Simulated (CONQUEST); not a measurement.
LaIn3:

```xyz
4
Lattice="4.7741 0.0000 0.0000 0.0000 4.7741 0.0000 0.0000 0.0000 4.7741" Properties=species:S:1:pos:R:3 pbc="T T T"
La    0.0452    0.1111    0.0255
In    4.7689    2.3811    2.3810
In    2.3868    2.3874    4.7475
In    2.3857    0.0145    2.3931
```

The cell comes from a database or a generator and needn't be the stable form of this composition.

The cell isn't the ideal one: atoms moved at random, drawn with an rms of 0.05 Å.

Base run:

```yaml
Program: CONQUEST 1.3
Functional: PBE
Potentials_or_basis: PseudoDojo NC PBE, DZP, multi-site functions of range 3 bohr, grid cutoff 120 Ha
k_mesh: 6 × 6 × 6
Occupations: fermi-dirac, width 0.05 eV
Spin: no spin polarisation
```

Its results: band gap on the k mesh none (metal or under the smearing width); pressure -4.4 GPa; largest force 1.880 eV/Å.

**Question.** The run is repeated on the same cell with these changes: potentials or basis from PseudoDojo NC PBE, DZP, multi-site functions of range 3 bohr, grid cutoff 120 Ha to PseudoDojo NC PBE, DZP, multi-site functions of range 6.5 bohr, grid cutoff 120 Ha. What comes out?

**Answer.** Band gap on the k mesh none (metal or under the smearing width); pressure 2.8 GPa; largest force 0.414 eV/Å.

Caveats: multi-site functions contract the basis, which raises the energy a little and makes forces and stress less exact; the basis of atomic orbitals isn't converged, which shifts pressures, moduli and gaps.

Of two timed runs behind this (PBE single point), the shorter took 76 s of wall time and the longer 1.7 min, on one thread of Intel Xeon 6975P-C (Granite Rapids). Launch command: `OMP_NUM_THREADS=1 Conquest`. The hosts were shared with other jobs.
